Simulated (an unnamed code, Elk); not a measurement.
ZnS: computed DOS

```yaml
crystal:
  lattice:
    - [3.81100, 0.00000, 0.00000]
    - [-1.90550, 3.30042, 0.00000]
    - [0.00000, 0.00000, 6.23400]
  atoms:
    - { symbol: Zn, position: [0.33333, 0.66667, 0.00000] }
    - { symbol: Zn, position: [0.66667, 0.33333, 0.50000] }
    - { symbol: S, position: [0.33333, 0.66667, 0.38500] }
    - { symbol: S, position: [0.66667, 0.33333, 0.88500] }
```

The cell is COD entry 9008878, as deposited and not checked against the literature; nothing was relaxed. It differs from other determinations.

The calculation used DFT, TB-mBJ exchange potential with LDA correlation, all-electron APW+lo, Dirac cores, scalar-relativistic bands in Elk 11.2.3 with local patches.

Numerical set-up: a Γ-centred 7×7×4 k mesh, Fermi–Dirac smearing of 0.0136 eV, R·Kmax = 8 on the mean sphere radius, lmax = 10, no spin polarisation; local orbitals for empty d or f shells were added to the species files; the unnamed code's LAPW agrees with Elk's plain run of this crystal within 0.15 eV in the gap (where the two part, Elk's levels and gaps are left out).

States per eV and cell, averaged over 0.6 eV, from -12.6 to 6.9 eV, with energies (bin centres) from the valence-band top; empty bins are left out. The partial columns, the largest 5 alone, are parts inside the muffin-tin spheres by angular momentum, or the part between the spheres (interstitial), summed over atoms of an element.

| E (eV) | total | Zn d | interstitial | S p | S s | Zn s |
| --- | --- | --- | --- | --- | --- | --- |
| -12.4 | 3.73 | 0.09 | 1.30 | 0.00 | 2.20 | 0.08 |
| -11.8 | 2.76 | 0.09 | 0.92 | 0.00 | 1.68 | 0.03 |
| -6.0 | 9.79 | 8.09 | 1.04 | 0.56 | 0.00 | 0.05 |
| -5.5 | 21.17 | 18.89 | 1.54 | 0.55 | 0.03 | 0.09 |
| -4.9 | 3.63 | 3.39 | 0.17 | 0.02 | 0.03 | 0.01 |
| -4.3 | 1.91 | 0.33 | 0.81 | 0.49 | 0.02 | 0.23 |
| -3.7 | 2.63 | 0.51 | 1.08 | 0.67 | 0.05 | 0.27 |
| -3.1 | 1.54 | 0.28 | 0.65 | 0.43 | 0.04 | 0.10 |
| -2.6 | 2.25 | 0.30 | 1.00 | 0.74 | 0.03 | 0.07 |
| -2.0 | 3.38 | 0.40 | 1.49 | 1.25 | 0.02 | 0.05 |
| -1.4 | 4.39 | 0.51 | 1.82 | 1.80 | 0.02 | 0.03 |
| -0.8 | 3.68 | 0.45 | 1.44 | 1.60 | 0.01 | 0.01 |
| -0.2 | 0.96 | 0.13 | 0.35 | 0.44 | 0.00 | 0.00 |
| 0.3 | 0.01 | 0.00 | 0.01 | 0.01 | 0.00 | 0.00 |
| 4.4 | 0.08 | 0.00 | 0.05 | 0.00 | 0.01 | 0.02 |
| 5.0 | 1.65 | 0.03 | 0.98 | 0.09 | 0.13 | 0.25 |
| 5.5 | 3.96 | 0.09 | 2.34 | 0.29 | 0.22 | 0.59 |
| 6.1 | 1.57 | 0.04 | 0.92 | 0.15 | 0.05 | 0.22 |
| 6.7 | 3.63 | 0.09 | 2.27 | 0.32 | 0.07 | 0.28 |

**Question.** Which of the resolved shells contributes most in the top eV of the valence band?

**Answer.** S p, with 45 % of all states there; Zn d follows with 13 %.

**Question.** Where is the centre of the filled Zn d states between -15 eV and the top of the filled states?

**Answer.** -5.30 eV from the valence-band top.

Wall-clock with 4 atoms in the input: unnamed code, 73 s, on one thread. Time covers all that its run computed. The hosts were shared with other jobs. The unnamed code was a development build.
